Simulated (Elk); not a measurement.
**BeS under changes of volume**

One of the cells (14.546 Å³/atom); the others are scaled copies at fixed shape and fractional positions:

```
S Be
1.0
     0.00000    2.44106    2.44106
     2.44106    0.00000    2.44106
     2.44106    2.44106    0.00000
S Be
1 1
Direct
  0.75000 0.75000 0.75000
  0.00000 0.00000 0.00000
```

* Program: Elk 11.2.3 (patched build)
* Functional: PBE
* Potentials or basis: APW+lo converged
* rgkmax: 10
* k mesh: 9 × 9 × 9
* Occupations: fermi-dirac, width 0.05 eV
* Spin: no spin polarisation

```csv
volume (Å³/atom),energy over the lowest point (meV/atom),gap on the mesh (eV)
13.405,26.86,3.06
13.690,14.14,3.11
13.975,?,?
14.546,0.00,3.24
14.831,2.12,3.28
15.116,7.15,3.32
```

Task: What does the run at 13.975 Å³/atom give?

Result: Energy over the lowest point 5.68 meV/atom; gap on the mesh 3.16 eV.

Worked out: A Birch-Murnaghan fit of order 3 (a polynomial in V^(-2/3)) to the other rows has its minimum at 14.49 Å³/atom with B0 = V·E''(V) = 93 GPa and B' = 3.8. It gives 5.68 meV/atom at 13.975 Å³/atom, against the run's 5.68. A straight line through the other rows of the gap, of slope 2.16 eV per unit of ln V, gives 3.15 eV, against the run's 3.16.

Energies are extrapolated to zero smearing.

Caveats: an odd mesh through Γ misses points on the zone boundary, where band edges often lie; some core charge leaks from the spheres.

Time and hardware: 6 timed runs behind this (PBE equation of state; inputs of 2 atoms) took 45 to 65 s of wall time each (median 53 s), on 4 threads of AMD EPYC 9R14 (Zen 4). Launch command: `OMP_NUM_THREADS=4 elk`. The hosts were shared with other jobs.
